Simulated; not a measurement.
**In$_{2}$Se$_{3}$: how the k-point mesh moves the results**

All numbers below come from DFT PBEsol, scalar-relativistic, plane waves, PAW.

```
In Se
1.0
     3.99276    0.03909   -0.00152
     2.02863    3.50612   -0.04325
     0.01303   -0.09287    9.96744
In Se
2 3
Direct
  0.35543 0.33185 0.81471
  0.65069 0.69514 0.17993
  0.00541 0.01023 0.00361
  0.32110 0.34796 0.33082
  0.67969 0.66794 0.67457
```

The plane-wave cutoff is 420 eV. The occupation rule is Gaussian smearing, 0.01 eV. The spin treatment is unpolarised.

The atoms stay fixed while the k-point mesh is varied. ΔE is the energy extrapolated to zero smearing, less that of the reference run (8×8×4). The cell was strained and its atoms displaced at random, so that forces don't vanish. The meshes are Γ-centred. Pressure is positive in compression.

Times are rough; the reference took 34 s on 1 thread of Intel(R) Xeon(R) 6975P-C (Granite Rapids), on a shared host, peak memory 0.81 GiB.

| mesh | ΔE (meV/atom) | P (GPa) | largest change of a force component (eV/Å) | irreducible points | wall time (s) |
| --- | --- | --- | --- | --- | --- |
| 1×1×1 | 3476 | 21.30 | 1.595 | 1 | 1.2 |
| 2×2×1 | 505 | 0.36 | 1.044 | 4 | 1.6 |
| 4×4×1 | ? | ? | ? | ? | ? |
| 4×4×2 | 25.0 | -3.11 | 0.300 | 20 | 5 |
| 6×6×2 | ? | ? | ? | ? | ? |
| 8×8×4 | 0.00 | -3.36 | 0.000 | 132 | 34 |

(1) Fill in the withheld rows.

## Answers

(1) The withheld rows:

| mesh | ΔE (meV/atom) | P (GPa) | largest change of a force component (eV/Å) | irreducible points | wall time (s) |
| --- | --- | --- | --- | --- | --- |
| 4×4×1 | 47.1 | -3.01 | 0.305 | 10 | 2.9 |
| 6×6×2 | 1.39 | -3.36 | 0.138 | 40 | 11 |